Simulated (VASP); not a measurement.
# Hf3Si2 (P4/mbm) in VASP: single point with PBE

Aim: the single point of Hf3Si2 with PBE.

All numbers are computed with VASP 6.6.1; they aren't measurements. Logs are shortened: lines on timing, memory, paths and dates and some standing lists are left out, and cuts for length are marked.

### 1 The structure

The structure is tetragonal, space group P4/mbm (No. 127). The conventional cell has a = 6.990 Å, b = 6.990 Å, c = 3.663 Å, α = 90.00°, β = 90.00°, γ = 90.00°. Hf (site symmetry m2m) is surrounded by 6 Si at 2.72 to 2.79 Å. Hf (site symmetry 4/m) is surrounded by 4 Si at 2.77 Å and 8 Hf at 3.17 Å. Si (site symmetry m2m) has 1 Si at 2.44 Å and 8 Hf at 2.72 to 2.79 Å as nearest neighbours.

The cell comes from a database or a generator and needn't be the stable form of this composition.

### 2 Single point, PBE

Input file INCAR:

```
SYSTEM = Hf3Si2
PREC = Accurate
ENCUT = 520
EDIFF = 1E-6
ISMEAR = 0
SIGMA = 0.1
LREAL = .FALSE.
LASPH = .TRUE.
NELM = 100
ALGO = Fast
ISIF = 2
LWAVE = .FALSE.
LCHARG = .FALSE.
GGA = PE
NBANDS = 49
```

Input file KPOINTS:

```
regular mesh
0
G
  4 4 6
  0 0 0
```

Input file POSCAR:

```
Hf3Si2
1.0
    6.9898519500      0.0000000000      0.0000000000
    0.0000000000      6.9898519500      0.0000000000
    0.0000000000      0.0000000000      3.6632840600
Hf Si
6 4
Direct
    0.6732293400      0.8267706600      0.5000000000
    0.8267706600      0.3267706600      0.5000000000
    0.3267706600      0.1732293400      0.5000000000
    0.1732293400      0.6732293400      0.5000000000
    0.5000000000      0.5000000000      0.0000000000
    0.0000000000      0.0000000000      0.0000000000
    0.6236027500      0.1236027500      0.0000000000
    0.8763972500      0.6236027500      0.0000000000
    0.1236027500      0.3763972500      0.0000000000
    0.3763972500      0.8763972500      0.0000000000
```

Potentials or basis: VASP PAW PBE potentials, release 64 (Hf_pv, Si).

On the command line:

```
> cat potpaw_PBE.64/Hf_pv/POTCAR potpaw_PBE.64/Si/POTCAR > POTCAR
> mpirun -np 1 vasp_std > vasp.out
```

OUTCAR:

```text
SYSTEM = Hf3Si2
   PREC = Accurate
   ENCUT = 520
   EDIFF = 1E-6
   ISMEAR = 0
   LREAL = .FALSE.
   LASPH = .TRUE.
   NELM = 100
   ISIF = 2
   GGA = PE

 ion  position               nearest neighbor table
   1  0.673  0.827  0.500-   8 2.72   8 2.72  10 2.79   7 2.79   7 2.79  10 2.79   6 3.17   6 3.17
                             5 3.17   5 3.17   3 3.42   2 3.66   4 3.66   2 3.66   4 3.66
   2  0.827  0.327  0.500-   7 2.72   7 2.72   9 2.79   8 2.79   8 2.79   9 2.79   6 3.17   6 3.17
                             5 3.17   5 3.17   4 3.42   3 3.66   1 3.66   1 3.66   3 3.66
   3  0.327  0.173  0.500-   9 2.72   9 2.72  10 2.79   7 2.79   7 2.79  10 2.79   6 3.17   6 3.17
                             5 3.17   5 3.17   1 3.42   2 3.66   4 3.66   4 3.66   2 3.66
   4  0.173  0.673  0.500-  10 2.72  10 2.72   8 2.79   8 2.79   9 2.79   9 2.79   6 3.17   6 3.17
                             5 3.17   5 3.17   2 3.42   1 3.66   3 3.66   3 3.66   1 3.66
   5  0.500  0.500  0.000-   7 2.77   8 2.77   9 2.77  10 2.77   1 3.17   2 3.17   3 3.17   4 3.17
                             1 3.17   2 3.17   3 3.17   4 3.17
   6  0.000  0.000  0.000-   7 2.77   8 2.77   9 2.77  10 2.77   1 3.17   2 3.17   3 3.17   4 3.17
                             1 3.17   2 3.17   3 3.17   4 3.17
   7  0.624  0.124  0.000-  10 2.44   2 2.72   2 2.72   5 2.77   6 2.77   1 2.79   1 2.79   3 2.79
                             3 2.79
   8  0.876  0.624  0.000-   9 2.44   1 2.72   1 2.72   5 2.77   6 2.77   2 2.79   4 2.79   2 2.79
                             4 2.79
   9  0.124  0.376  0.000-   8 2.44   3 2.72   3 2.72   5 2.77   6 2.77   2 2.79   2 2.79   4 2.79
                             4 2.79
  10  0.376  0.876  0.000-   7 2.44   4 2.72   4 2.72   5 2.77   6 2.77   3 2.79   1 2.79   3 2.79
                             1 2.79

  LATTYP: Found a simple tetragonal cell.
 ALAT       =     6.9898519500
 C/A-ratio  =     0.5240860731

  Lattice vectors:

 A1 = (   6.9898519500,   0.0000000000,   0.0000000000)
 A2 = (   0.0000000000,   6.9898519500,   0.0000000000)
 A3 = (   0.0000000000,   0.0000000000,   3.6632840600)

Analysis of symmetry for initial positions (statically):
=====================================================================
 Subroutine PRICEL returns:
 Original cell was already a primitive cell.

 Routine SETGRP: Setting up the symmetry group for a
 simple tetragonal supercell.

 Subroutine GETGRP returns: Found 16 space group operations
 (whereof  8 operations were pure point group operations)
 out of a pool of 16 trial point group operations.

The static configuration has the point symmetry C_4h.
 The point group associated with its full space group is D_4h.

Analysis of symmetry for dynamics (positions and initial velocities):
=====================================================================
 Subroutine PRICEL returns:
 Original cell was already a primitive cell.
[... 141 lines left out ...]
   IALGO  =     68    algorithm
   IMIX   =      4    mixing-type and parameters
     AMIX     =   0.40;   BMIX     =  1.00
     AMIX_MAG =   1.60;   BMIX_MAG =  1.00
  volume/ion in A,a.u.               =      17.90       120.78
  Fermi-wavevector in a.u.,A,eV,Ry     =   1.230487  2.325284 20.600572  1.514099
  Thomas-Fermi vector in A             =   2.365334
   LORBIT       =      0    0 simple, 1 ext, 2 COOP (PROOUT), +10 PAW based schemes
   GGA     = PE    functional components
   LHFCALC =     F    Hartree Fock is set to
   AEXX    =    0.0000 exact exchange contribution
   IVDW    =     0    specifies the selected vdW correction
   LEPSILON=     F    determine dielectric tensor
   LRPA    =     F    only Hartree local field effects (RPA)
 non-spin polarized calculation
 RMM-DIIS sequential band-by-band and
 Gauss-broadening in eV      SIGMA  =   0.10
  energy-cutoff  :      520.00
  volume of cell :      178.98
 maximum number of plane-waves:      4852
 NGX is ok and might be reduce to    54
   NGX = 25   NGY = 25   NGZ = 13

 number of electron      75.9999999 magnetization

 Free energy of the ion-electron system (eV)
  ---------------------------------------------------
  ext. energy  EPLUGINS =         0.00000000
  ---------------------------------------------------
  free energy    TOTEN  =       -89.19186908 eV

  energy without entropy =      -89.13548253  energy(sigma->0) =      -89.16367580

 E-fermi :   6.5430     XC(G=0): -11.5519

 val. band max:        6.5336591525   @ k =   0.2500   0.2500   0.3333
 cond. band min:       6.5457601875   @ k =   0.2500   0.2500   0.5000
 fundamental gap:      0.0121010350
 Fermi energy:         6.5430067096

 k-point     1 :       0.0000    0.0000    0.0000
  band No.  band energies     occupation
      1     -23.8395      2.00000
      2     -23.8395      2.00000
      3     -23.8216      2.00000
      4     -23.7381      2.00000
      5     -23.7086      2.00000
      6     -23.6543      2.00000
[... 1237 lines left out ...]
     48      10.7250      0.00000
     49      10.7290      0.00000

------------------------ aborting loop because EDIFF is reached ----------------------------------------

  FORCE on cell =-STRESS in cart. coord.  units (eV):
  Direction    XX          YY          ZZ          XY          YZ          ZX
  --------------------------------------------------------------------------------------
  -------------------------------------------------------------------------------------
  Total        2.1911182      2.1911182      1.7619515      0.0000000     -0.0000000      0.0000000
  in kB       19.6141655     19.6141655     15.7724075      0.0000000     -0.0000000      0.0000000
  external PRESSURE =      18.3335795 kB  Pullay stress =       0.0000000 kB

 VOLUME and BASIS-vectors are now :
 -----------------------------------------------------------------------------
  energy-cutoff  :      520.00
  volume of cell :      178.98
      direct lattice vectors                 reciprocal lattice vectors
     6.989851950  0.000000000  0.000000000     0.143064547  0.000000000  0.000000000
     0.000000000  6.989851950  0.000000000     0.000000000  0.143064547  0.000000000
     0.000000000  0.000000000  3.663284060     0.000000000  0.000000000  0.272979104

 POSITION                                       TOTAL-FORCE (eV/Angst)
 -----------------------------------------------------------------------------------
      4.70577      5.77900      1.83164         0.031105     -0.031105      0.000000
      5.77900      2.28408      1.83164        -0.031105     -0.031105      0.000000
      2.28408      1.21085      1.83164        -0.031105      0.031105     -0.000000
      1.21085      4.70577      1.83164         0.031105      0.031105      0.000000
      3.49493      3.49493      0.00000        -0.000000      0.000000      0.000000
      0.00000      0.00000      0.00000        -0.000000      0.000000      0.000000
      4.35889      0.86396      0.00000         0.025009      0.025009      0.000000
      6.12589      4.35889      0.00000        -0.025009      0.025009      0.000000
      0.86396      2.63096      0.00000         0.025009     -0.025009     -0.000000
      2.63096      6.12589      0.00000        -0.025009     -0.025009      0.000000
 -----------------------------------------------------------------------------------
    total drift:                                0.000000      0.000000     -0.000000

  FREE ENERGIE OF THE ION-ELECTRON SYSTEM (eV)
  ---------------------------------------------------
  free  energy   TOTEN  =       -89.1918690769 eV

  energy  without entropy=      -89.1354825295  energy(sigma->0) =      -89.16367580
```

OSZICAR:

```text
N       E                     dE             d eps       ncg     rms          rms(c)
DAV:   1     0.319860777944E+03    0.31986E+03   -0.39614E+04  2416   0.146E+03
DAV:   2    -0.704849956922E+02   -0.39035E+03   -0.37559E+03  2736   0.351E+02
DAV:   3    -0.930258641198E+02   -0.22541E+02   -0.21614E+02  3008   0.543E+01
DAV:   4    -0.935485109321E+02   -0.52265E+00   -0.51932E+00  2872   0.855E+00
DAV:   5    -0.935589443465E+02   -0.10433E-01   -0.10425E-01  2944   0.113E+00    0.116E+02
RMM:   6    -0.895415773085E+02    0.40174E+01   -0.83529E+00  2543   0.831E+00    0.762E+01
RMM:   7    -0.899015832604E+02   -0.36001E+00   -0.14887E+01  3371   0.114E+01    0.884E+00
RMM:   8    -0.891840201479E+02    0.71756E+00   -0.23198E+00  2540   0.507E+00    0.276E+00
RMM:   9    -0.892020353289E+02   -0.18015E-01   -0.78256E-01  2796   0.242E+00    0.187E+00
RMM:  10    -0.891912946964E+02    0.10741E-01   -0.54489E-02  2823   0.833E-01    0.745E-01
RMM:  11    -0.891919355647E+02   -0.64087E-03   -0.13095E-02  3202   0.354E-01    0.534E-01
RMM:  12    -0.891918225667E+02    0.11300E-03   -0.26211E-03  3320   0.148E-01    0.996E-02
RMM:  13    -0.891918660956E+02   -0.43529E-04   -0.52450E-04  3414   0.599E-02    0.457E-02
RMM:  14    -0.891918709822E+02   -0.48866E-05   -0.57576E-05  3249   0.223E-02    0.301E-02
RMM:  15    -0.891918699969E+02    0.98531E-06   -0.15291E-05  2803   0.115E-02    0.239E-02
RMM:  16    -0.891918690769E+02    0.92003E-06   -0.77376E-06  2518   0.778E-03
   1 F= -.89191869E+02 E0= -.89163676E+02  d E =-.563865E-01
```

Wall time 3.4 min (1 thread of AMD EPYC 7R13 (Zen 3), shared host); peak memory 0.32 GiB.

Results:

```yaml
Free_energy: -89.1919 eV
Pressure: 1.8 GPa
Largest_force: 0.044 eV/Å
Band_gap_on_the_k_mesh: none (metal or under the smearing width)
```

Forces on the atoms (eV/Å):
```
Hf   0.031 -0.031  0.000
Hf  -0.031 -0.031  0.000
Hf  -0.031  0.031  0.000
Hf   0.031  0.031  0.000
Hf   0.000  0.000  0.000
Hf   0.000  0.000  0.000
Si   0.025  0.025  0.000
Si  -0.025  0.025  0.000
Si   0.025 -0.025  0.000
Si  -0.025 -0.025  0.000
```

Spin-orbit coupling is left out, which matters for the levels of Hf.
